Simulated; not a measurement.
**TiSi2: the effect of functional**

TiSi2:

```xyz
6
Lattice="1.7651 -6.7593 0.0000 1.7651 6.7593 0.0000 0.0000 0.0000 3.5652" Properties=species:S:1:pos:R:3 pbc="T T T"
Ti    1.7651    5.3653    0.8913
Ti    1.7651   -5.3653    2.6739
Si    1.7651   -3.3839    0.8913
Si    1.7651    3.3839    2.6739
Si    1.7651    0.7875    0.8913
Si    1.7651   -0.7875    2.6739
```

The cell comes from a database or a generator and needn't be the stable form of this composition.

Alike in all runs:

```yaml
Program: an electronic-structure code
Task: band structure
Potentials_or_basis: all-electron LAPW, scalar-relativistic
Cutoff: 212 eV (chosen from the basis error)
Basis_error_allowed: 0.002 eV/atom
k_mesh: 8 × 8 × 8
Occupations: fermi-dirac, width 0.05 eV
Spin: no spin polarisation
```

```csv
functional,pressure (GPa),largest force (eV/Å)
PBEsol,-2.2,0.20
LDA,-5.4,0.11
r2SCAN,-0.2,0.02
PBE,?,?
```

**Question.** What does the run with functional PBE give?

**Answer.** Pressure 1.8 GPa; largest force 0.19 eV/Å.

Wall-clock times with 6 atoms in the input: PBE band structure, 28 s; PBEsol band structure, 29 s; r2SCAN band structure, 32 s; LDA band structure, 33 s. They ran on 4 threads of Arm Neoverse V1. Each time covers all that its run computed. The hosts were shared, and the program was a development build.
